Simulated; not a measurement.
TeO2 (P4_12_12) under strain

A 12-atom cell of TeO2 (P4_12_12) from a materials database, relaxed with r2SCAN in a plane-wave code. The symmetry is P4_12_12 (No. 92, tetragonal); conventional cell a = 4.844 Å, c = 7.704 Å, 15.07 Å³ an atom. Around Te lie 4 O at 1.88–2.13 Å; around O lie 2 Te at 1.88–2.13 Å.

The axes x, y and z are those of this cell:
```
CELL_PARAMETERS angstrom
4.84449 0.00000 0.00000
0.00000 4.84449 0.00000
0.00000 0.00000 7.70394
ATOMIC_POSITIONS crystal
Te 0.97009 0.97009 0.50000
Te 0.52991 0.47009 0.75000
Te 0.47009 0.52991 0.25000
Te 0.02991 0.02991 0.00000
O 0.73807 0.86109 0.31600
O 0.26193 0.13891 0.81600
O 0.86109 0.73807 0.68400
O 0.36109 0.76193 0.06600
O 0.13891 0.26193 0.18400
O 0.23807 0.63891 0.43400
O 0.76193 0.36109 0.93400
O 0.63891 0.23807 0.56600
```

Unstrained: With PBE the valence top lies at Γ–X (0.70 of the way from Γ) and the conduction bottom at Γ–M (0.50 of the way from Γ), 3.039 eV higher; the smallest vertical gap, at Γ–M (0.50 of the way from Γ), is 3.116 eV. With r2SCAN the valence top lies at Γ–X (0.70 of the way from Γ) and the conduction bottom at Γ–M (0.50 of the way from Γ), 3.431 eV higher; the smallest vertical gap, at Γ–M (0.50 of the way from Γ), is 3.504 eV. The HSE06 gap is indirect, 4.160 eV (Γ–X (0.70 of the way from Γ) to Γ–M (0.50 of the way from Γ)), below the direct gap of 4.223 eV at Γ–M (0.50 of the way from Γ). Meshes: PBE 6×6×4, r2SCAN 6×6×4, HSE06 4×4×2. Strains are changes of length per length. After each strain the atoms were relaxed again with r2SCAN within the symmetry that the strain leaves, so tilts or polar shifts that break it weren't tested; points keep the names that they have in the unstrained zone. Calculated for a static, non-magnetic cell.

Changes of the least gap in eV (an overlap counts as a negative gap):
```json
{"strain": "epitaxial -3.0 % in the xy plane, free normal strain +1.69 %", "volume change (%)": "-4.3", "space group": "P4_12_12", "PBE": "+0.026", "r2SCAN": "+0.042", "HSE06": "+0.065", "energy rise, r2SCAN (meV/atom)": "8.6"}
{"strain": "epitaxial -2.0 % in the xy plane, free normal strain +1.00 %", "volume change (%)": "-3.0", "space group": "P4_12_12", "PBE": "+0.025", "r2SCAN": "+0.037", "HSE06": "+0.053", "energy rise, r2SCAN (meV/atom)": "3.7"}
{"strain": "epitaxial -1.0 % in the xy plane, free normal strain +0.50 %", "volume change (%)": "-1.5", "space group": "P4_12_12", "PBE": "+0.018", "r2SCAN": "+0.024", "HSE06": "+0.035", "energy rise, r2SCAN (meV/atom)": "0.9"}
{"strain": "epitaxial +1.0 % in the xy plane, free normal strain -0.46 %", "volume change (%)": "+1.5", "space group": "P4_12_12", "PBE": "-0.027", "r2SCAN": "-0.035", "HSE06": "–", "energy rise, r2SCAN (meV/atom)": "0.8"}
{"strain": "epitaxial +2.0 % in the xy plane, free normal strain -0.71 %", "volume change (%)": "+3.3", "space group": "P4_12_12", "PBE": "-0.064", "r2SCAN": "-0.080", "HSE06": "–", "energy rise, r2SCAN (meV/atom)": "3.2"}
{"strain": "epitaxial +3.0 % in the xy plane, free normal strain -1.00 %", "volume change (%)": "+5.0", "space group": "P4_12_12", "PBE": "-0.118", "r2SCAN": "-0.144", "HSE06": "-0.183", "energy rise, r2SCAN (meV/atom)": "6.8"}
```

Epitaxial -3.0 % in the xy plane, free normal strain +1.69 %. HSE06: the gap goes from 4.160 to 4.225 eV (+0.065 eV); the edges go from Γ–X (0.70) → Γ–M (0.50) to (-0.068, 0.401, 0) → Γ–M (0.48). Stress change with r2SCAN, compression positive: xx +3.22, yy +3.22, zz -0.02 GPa.

Epitaxial -2.0 % in the xy plane, free normal strain +1.00 %. HSE06: the gap goes from 4.160 to 4.213 eV (+0.053 eV); the edges go from Γ–X (0.70) → Γ–M (0.50) to Γ–X (0.78) → Γ–M (0.49). Stress change with r2SCAN, compression positive: xx +2.05, yy +2.05, zz +0.02 GPa.

Epitaxial -1.0 % in the xy plane, free normal strain +0.50 %. HSE06: the gap goes from 4.160 to 4.195 eV (+0.035 eV); the edges go from Γ–X (0.70) → Γ–M (0.50) to Γ–X (0.75) → Γ–M (0.50). Stress change with r2SCAN, compression positive: xx +0.96, yy +0.96, zz 0.00 GPa.

Epitaxial +1.0 % in the xy plane, free normal strain -0.46 %. r2SCAN: the gap goes from 3.431 to 3.396 eV (-0.035 eV); the edges go from Γ–X (0.70) → Γ–M (0.50) to Γ–X (0.65) → (1/4, 0.255, 0). Stress change with r2SCAN, compression positive: xx -0.87, yy -0.87, zz +0.02 GPa.

Epitaxial +2.0 % in the xy plane, free normal strain -0.71 %. r2SCAN: the gap goes from 3.431 to 3.351 eV (-0.080 eV); the edges go from Γ–X (0.70) → Γ–M (0.50) to Γ–X (0.56) → Γ–M (0.51). Stress change with r2SCAN, compression positive: xx -1.61, yy -1.61, zz -0.02 GPa.

Epitaxial +3.0 % in the xy plane, free normal strain -1.00 %. HSE06: the gap goes from 4.160 to 3.977 eV (-0.183 eV); the edges go from Γ–X (0.70) → Γ–M (0.50) to Γ–X (0.46) → Γ–M (0.51). Stress change with r2SCAN, compression positive: xx -2.24, yy -2.24, zz -0.01 GPa.

Spin-orbit coupling is left out, which matters wherever the heavy atoms make up the band edges.

Where an edge lies off the special points, it is a point of the mesh or the k point where a search put PBE's edge or least direct gap, reused for the other functionals, whose own edges may lie a little apart.

Coordinates of k points refer to the reciprocal vectors of the primitive cell of the runs.

The meshes of the hybrids are coarse, so their gaps aren't converged to the digits shown.

Wall-clock times with 12 atoms in the input: PBE single point (7 runs), 2 to 4.5 s each; r2SCAN single point (7 runs), 2.6 to 7.4 s each; HSE06 single point (5 runs), 39 to 45 s each. They ran on one NVIDIA H100 GPU, with 2 threads of AMD EPYC 7R13 (Zen 3). The times give a sense of scale, and aren't a controlled comparison. The hosts were shared, and the program was a development build.
